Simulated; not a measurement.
TlAgI₂ (started from an entry of an open crystallographic database), relaxed with r2SCAN+rVV10. Space group I4/mcm (No. 140), tetragonal; conventional cell a = 8.278 Å, c = 7.681 Å, 32.90 Å³ an atom. Around Tl lie 8 I at 3.59 Å; around Ag lie 4 I at 2.87 Å; around I lie 2 Ag at 2.87 Å and 4 Tl at 3.59 Å.

```cif
data_structure
_symmetry_space_group_name_H-M 'I4/mcm'
_symmetry_Int_Tables_number 140
_cell_length_a 8.2784
_cell_length_b 8.2784
_cell_length_c 7.6808
_cell_angle_alpha 90.000
_cell_angle_beta 90.000
_cell_angle_gamma 90.000
_cell_volume 526.38
loop_
_atom_site_label
_atom_site_type_symbol
_atom_site_symmetry_multiplicity
_atom_site_Wyckoff_symbol
_atom_site_fract_x
_atom_site_fract_y
_atom_site_fract_z
_atom_site_occupancy
Tl1 Tl 4 a 0.00000 0.00000 0.25000 1
Ag1 Ag 4 b 0.50000 0.00000 0.25000 1
I1 I 8 h 0.18206 0.68206 0.00000 1
```

3 runs of a plane-wave code on this cell differ in the functional (and in the settings that go with it). Levels are in eV from each run's valence top; v1 is the last filled band, c1 the first empty one.

Run A, mean stress +1.1 GPa (compression positive):
```tsv
point	v5	v3	v1	c1	c2	c3
Γ	-1.64	-0.61	-0.47	3.51	3.98	4.07
X	-0.84	-0.67	-0.19	2.83	3.27	3.30
M	-0.75	-0.43	0.00	1.81	3.24	3.24
Z	-0.75	-0.41	-0.02	1.85	3.08	3.08
```

Run B, mean stress +1.4 GPa (compression positive):
```tsv
point	v5	v3	v1	c1	c2	c3
Γ	-1.95	-0.84	-0.70	3.90	4.46	4.49
X	-0.97	-0.91	-0.40	3.12	3.54	3.61
M	-0.99	-0.69	0.00	2.03	3.55	3.55
Z	-0.99	-0.67	-0.02	2.07	3.35	3.35
```

Run C, mean stress +1.6 GPa (compression positive):
```tsv
point	v5	v3	v1	c1	c2	c3
Γ	-1.66	-0.59	-0.47	3.03	3.58	3.71
X	-0.81	-0.67	-0.18	2.49	2.80	2.94
M	-0.74	-0.41	0.00	1.43	2.88	2.88
Z	-0.74	-0.39	-0.02	1.47	2.68	2.68
```

Problem. Match the runs to PBE, r2SCAN, HSE06.

Solution. A is r2SCAN, B is HSE06, C is PBE. In order of the gap: PBE 1.43, r2SCAN 1.81, HSE06 2.03 eV.

Spin-unpolarised throughout; all numbers are computed.

Spin-orbit coupling is left out; in compounds of Pb, Bi, Tl or Hg it can lower a gap by up to about 1 eV, split its edges or invert the bands.

The stress of a hybrid is loosely converged in these runs.

Cost: 5 timed runs behind this (inputs of 8 atoms) took 16 s to 2.3 min of wall time each (median 27 s), on 2 threads of AMD EPYC 7R13 (Zen 3), plus one NVIDIA H100 GPU for one of the runs. For example: r2SCAN single point, 16 s on 2 threads; PBE band structure, 18 s on 2 threads; r2SCAN+rVV10 relaxation, 56 s on 2 threads; HSE06 single point, 2.3 min on one NVIDIA H100 GPU, with 2 threads. Each time covers all that its run computed. The hosts were shared with other jobs. The program was a development build.
